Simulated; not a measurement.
Write the native input for the program that does the following.

| Quantity | Value |
| --- | --- |
| Task | relaxation of cell and atoms |
| Functional | PBEsol |
| Potentials or basis | built-in PAW |
| Cutoff | 420 eV (not typed: the program's choice for these potentials) |
| k mesh | 12 × 12 × 12 |
| Occupations | fermi-dirac, width 0.05 eV |
| Spin | no spin polarisation |
| Target pressure | 20 GPa |
| Target pressure (GPa) | 20 |

Nb3B4:

```
CELL_PARAMETERS angstrom
-1.56850 1.65250 7.41000
1.56850 -1.65250 7.41000
1.56850 1.65250 -7.41000
ATOMIC_POSITIONS crystal
Nb 0.00000 0.50000 0.50000
Nb 0.82000 0.82000 0.00000
Nb 0.18000 0.18000 0.00000
B 0.62400 0.62400 0.00000
B 0.37600 0.37600 0.00000
B 0.55600 0.05600 0.50000
B 0.44400 0.94400 0.50000
```

These files were run (other wordings do the same):

input.yaml

```yaml
crystal:
  lattice:
    - [-1.5685, 1.6525, 7.41]
    - [1.5685, -1.6525, 7.41]
    - [1.5685, 1.6525, -7.41]
  atoms:
    - { symbol: Nb, position: [0.0, 0.5, 0.5] }
    - { symbol: Nb, position: [0.82, 0.82, 0.0] }
    - { symbol: Nb, position: [0.18, 0.18, 0.0] }
    - { symbol: B, position: [0.624, 0.624, 0.0] }
    - { symbol: B, position: [0.376, 0.376, 0.0] }
    - { symbol: B, position: [0.556, 0.056, 0.5] }
    - { symbol: B, position: [0.444, 0.944, 0.5] }
hamiltonian:
  xc: pbesol
  pseudopotentials: { kind: paw }
kpoints:
  mp_grid: { grid: [12, 12, 12] }
scf:
  occupations: { method: fermi_dirac, width: 0.05 }
output:
  forces: true
  stress: true
  eigenvalues: true
relax:
  f_tol: 0.01
  max_steps: 40
  cell: { stress_tol: 0.05, p_target: 20.0 }
```

Potentials or basis: built-in PAW.

Launch:

```bash
$ dft run input.yaml --threads 4 --pin off --max-ram 11264MiB --backend cpu --events-out ev --progress --plain --runs-dir out
```

It gave:

The relaxed volume is 9.68 Å³/atom and the relaxed cell is a = 7.227 Å, b = 7.227 Å, c = 7.227 Å, α = 155.47°, β = 154.34°, γ = 35.79°. The space group after relaxing (to 0.05 Å) is Immm (No. 71), the energy change on relaxing (the enthalpy is what falls) is -68.1 meV/atom and the ionic steps are 10. The pressure after relaxing is 20.0 GPa and the band gap on the k mesh is none (metal or under the smearing width).

Caveat: the plane-wave basis is chosen anew once the cell has moved, so the energies of steps on either side of that aren't comparable; the PAW data sets come from PBE, with cores solved anew for the run's functional, which leaves a small shift of forces and pressure.

It took 86 s on 4 threads of Arm Neoverse V2, on a shared host, peak memory 0.79 GiB.
